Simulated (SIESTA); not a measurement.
The system is BiClO.

```
Bi Cl O
1.0
     3.88551    0.00000    0.00000
     0.00000    3.88551    0.00000
     0.00000    0.00000    7.34890
Bi Cl O
2 2 2
Cartesian
  0.0000 1.9428 4.9308
  1.9428 0.0000 2.4181
  1.9428 0.0000 6.2671
  0.0000 1.9428 1.0818
  1.9428 1.9428 3.6745
  0.0000 0.0000 3.6745
```

```yaml
Program: SIESTA 5.4.2
Task: single point
Functional: PBE
Potentials_or_basis: PseudoDojo 0.4 standard (PBE files)
Basis: DZP (energy shift 0.003 Ry; two zetas on semicore shells)
Grid_cutoff: 800 Ry
Energy_shift: 0.003 Ry
k_mesh: 7 × 7 × 4
Occupations: fermi-dirac, width 0.05 eV
Spin: no spin polarisation
```

On this cell: pressure 6.8 GPa; largest force 0.939 eV/Å; band gap on the k mesh 2.52 eV, indirect (least direct gap 2.90 eV).

The same run follows on a disturbed copy (atoms moved at random, drawn with an rms of 0.05 Å):

```
CELL_PARAMETERS angstrom
3.88551 0.00000 0.00000
0.00000 3.88551 0.00000
0.00000 0.00000 7.34890
ATOMIC_POSITIONS crystal
Bi 0.01227 0.47917 0.67222
Bi 0.49460 0.99005 0.32972
Cl 0.50453 0.99836 0.85324
Cl 0.99199 0.49449 0.15148
O 0.48829 0.50309 0.50123
O 0.99389 0.97166 0.49889
```

Q: What does the disturbed cell give?

A: The energy moves by +12.8 meV/atom; pressure 7.1 GPa; largest force 1.006 eV/Å; band gap on the k mesh 2.45 eV, indirect (least direct gap 2.84 eV).

Forces in eV/Å, atoms in the order of the input:
```
Bi  -0.507  0.006  0.868
Bi  -0.001  0.149 -0.952
Cl  -0.106 -0.150  0.128
Cl   0.034 -0.006 -0.216
O    0.584 -0.752 -0.016
O   -0.003  0.753  0.190
```

Stress tensor (GPa, compression positive):
```
 8.00 -0.05 -1.20
-0.05  7.28 -0.70
-1.20 -0.70  6.14
```

Caveats: spin-orbit coupling is left out, which as a rule narrows the gap of such compounds by several tenths of an eV; an odd mesh through Γ misses points on the zone boundary, where band edges often lie; the basis of atomic orbitals isn't converged, which shifts pressures, moduli and gaps.

Run times: of two timed runs behind this (PBE single point; inputs of 6 atoms), the shorter took 1.9 min of wall time and the longer 2 min, on one thread of AMD EPYC 7R43 (Zen 3). Launch command of the longer: `siesta < BiClO.fdf > BiClO.out 2>&1`. The hosts were shared with other jobs.
